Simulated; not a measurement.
Crystal: Ag2S.

```
Ag S
1.0
     0.00000    3.12399    3.12399
     3.12399    0.00000    3.12399
     3.12399    3.12399    0.00000
Ag S
2 1
Cartesian
  1.5620 1.5620 1.5620
  4.6860 4.6860 4.6860
  0.0000 0.0000 0.0000
```

The cell is a database's computed one.

| Item | Value |
| --- | --- |
| Program | unnamed code |
| Task | relaxation of cell and atoms |
| Functional | PBE |
| Dispersion | D3(BJ) |
| Potentials or basis | built-in PAW |
| Cutoff | 420 eV (not typed: the program's choice for these potentials) |
| k mesh | 7 × 7 × 7 |
| Occupations | fermi-dirac, width 0.05 eV |
| Spin | no spin polarisation |

At the start: volume 20.33 Å³/atom.

**Question.** How do energy, volume and symmetry change on relaxing?

**Answer.** It ends after 5 steps and the volume is 19.17 Å³/atom (-5.7 %); space group Fm-3m (No. 225, to 0.05 Å).

The path:
```tsv
step	energy change (eV)	largest force (eV/Å)	volume (Å³)
1	0.0000	0.0000	60.98
2	-0.0423	0.0000	56.69
3	-0.0448	0.0000	57.61
4	-0.0449	0.0000	57.51
5	-0.0436	0.0000	57.51
```

Final structure:
```cif
data_structure
_symmetry_space_group_name_H-M 'P 1'
_symmetry_Int_Tables_number 1
_cell_length_a 4.3326
_cell_length_b 4.3326
_cell_length_c 4.3326
_cell_angle_alpha 60.000
_cell_angle_beta 60.000
_cell_angle_gamma 60.000
_cell_volume 57.51
loop_
_atom_site_label
_atom_site_type_symbol
_atom_site_fract_x
_atom_site_fract_y
_atom_site_fract_z
_atom_site_occupancy
Ag1 Ag 0.25000 0.25000 0.25000 1
Ag2 Ag 0.75000 0.75000 0.75000 1
S1 S 0.00000 0.00000 0.00000 1
```

Caveat: the plane-wave basis is chosen anew once the cell has moved, so the energies of steps on either side of that aren't comparable.

Time and hardware: the PBE+D3(BJ) cell relaxation behind this (3 atoms in its input) took 2 s of wall time on 2 threads of Intel Xeon 6975P-C (Granite Rapids), with a peak memory of 0.37 GiB. Launch command: `dft run input.yaml --threads 2 --pin off --max-ram 5632MiB --backend cpu --events-out ev --progress --plain --runs-dir out`. The host was shared with other jobs. The program was a development build.
